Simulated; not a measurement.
# Sb2O3: Electric field gradients

The cell is a structure deposited in the COD, its atoms then relaxed with PBE in this cell.

```
CELL_PARAMETERS angstrom
0.00000 5.57595 5.57595
5.57595 0.00000 5.57595
5.57595 5.57595 0.00000
ATOMIC_POSITIONS crystal
Sb 0.88356 0.88356 0.88356
Sb 0.90068 0.36644 0.36644
Sb 0.88356 0.88356 0.34932
Sb 0.36644 0.90068 0.36644
Sb 0.34932 0.88356 0.88356
Sb 0.36644 0.36644 0.36644
Sb 0.88356 0.34932 0.88356
Sb 0.36644 0.36644 0.90068
O 0.80972 0.19028 0.19028
O 0.44028 0.05972 0.44028
O 0.19028 0.80972 0.80972
O 0.05972 0.44028 0.05972
O 0.19028 0.80972 0.19028
O 0.44028 0.44028 0.05972
O 0.80972 0.19028 0.80972
O 0.05972 0.05972 0.44028
O 0.44028 0.05972 0.05972
O 0.19028 0.19028 0.80972
O 0.05972 0.44028 0.44028
O 0.80972 0.80972 0.19028
```

Atom numbers follow the list; atoms alike are taken as one site, whose name carries the number of the first.

Method: Kohn–Sham DFT, PBE, plane waves and PAW, scalar-relativistic, 420 eV cutoff, Γ-centred 3×3×3 k-points, Fermi–Dirac smearing 0.02 eV.

Conventions: |V_zz| ≥ |V_yy| ≥ |V_xx|, η = (V_xx − V_yy)/V_zz, C_Q = eQV_zz/h.

¹²¹Sb: I = 5/2, Q = -543.0 mb; ¹⁷O: I = 5/2, Q = -25.58 mb. Quadrupole moments are those of Pyykkö's year-2017 table.

**Question.** Give the quadrupolar parameters of the distinct sites.

**Answer.** 

| site | atoms (order as listed) | first shell | V_zz (10²¹ V/m²) | η | C_Q (MHz) |
| --- | --- | --- | --- | --- | --- |
| Sb | 1, 2, 3, 4, 5, 6, … | 3 O at 2.01 Å | -34.6 | 0.00 | 454 |
| O | 9, 10, 11, 12, 13, 14, … | 2 Sb at 2.01 Å, angle 132° | 9.52 | 0.87 | -5.89 |

An axis of threefold or higher order runs through Sb, so V_zz lies along it and η is zero.

Without spin–orbit coupling (the program notes it for Sb) the gradients can shift by some per cent, and by up to a factor of two, as the program warns. With these PAW files V_zz is typically within 2 to 3 % of all-electron values, but misses above 10 % occur on Sb.

Run time: a run of the calculation behind this (20 atoms in its input) took 42 s (wall time) on one thread of Arm Neoverse V1. The command was `dft run input.yaml --threads 1 --pin off --max-ram 2560MiB --backend cpu --events-out ev --progress --plain --runs-dir out`. The host was shared, so the time is rough. The program was a development build.
